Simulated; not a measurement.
## WS$_{2}$ under pressure

All numbers below come from DFT PBEsol, scalar-relativistic, plane waves, PAW. Settings: 420 eV cutoff, 12×12×12 k-mesh, Gaussian smearing of 0.02 eV, no spin polarisation.

Starting point, cell and atoms relaxed:

```
CELL_PARAMETERS angstrom
1.57364 0.90854 6.38498
-1.57364 0.90854 6.38498
0.00000 -1.81708 6.38498
ATOMIC_POSITIONS crystal
W 0.00067 0.00067 0.00067
S 0.41581 0.41581 0.41581
S 0.25222 0.25222 0.25222
```

Cell and atoms are relaxed at each pressure within the symmetry of the start, at zero temperature, so transitions that lower the symmetry aren't seen. The k-mesh given is that at zero pressure and may differ at others. a, b and c are the lengths of the cell vectors above. Gaps are Kohn–Sham gaps over the whole zone.

Spin-orbit coupling is left out, which matters for the bands and energies of heavy elements.

```csv
P (GPa),V (Å³/atom),V/V0,a (Å),b (Å),c (Å)
0,18.26,1.000,6.639,6.639,6.639
3,16.75,0.918,6.203,6.203,6.203
8,15.76,0.863,5.966,5.966,5.966
15,14.91,0.817,5.793,5.793,5.793
30,13.74,0.752,5.585,5.585,5.585
60,12.29,0.673,5.366,5.366,5.366
```

What bulk modulus and pressure derivative fit these points?

A third-order Birch–Murnaghan fit gives B0 = 30 GPa and B0' = 9.9.

What does pressure do to the gap?

The gaps are 1.15 eV at 0 GPa, 0.76 eV at 3 GPa, 0.49 eV at 8 GPa, 0.24 eV at 15 GPa, metal at 30 GPa, metal at 60 GPa. It closes between 15 and 30 GPa.

This form isn't the usual stable structure of the compound.

Run times: 10 of the runs behind this (inputs of 3 atoms) took 16 s to 5.5 min of wall time each (median 1.7 min), on one thread of Arm Neoverse V1 or Intel Xeon Platinum 8488C (Sapphire Rapids). For example: PBEsol cell relaxation, 2 min. Launch command: `dft run input.yaml --threads 1 --pin off --max-ram 2560MiB --backend cpu --events-out ev --progress --plain --runs-dir out`. The hosts were shared, so the times are rough. The program was a development build.
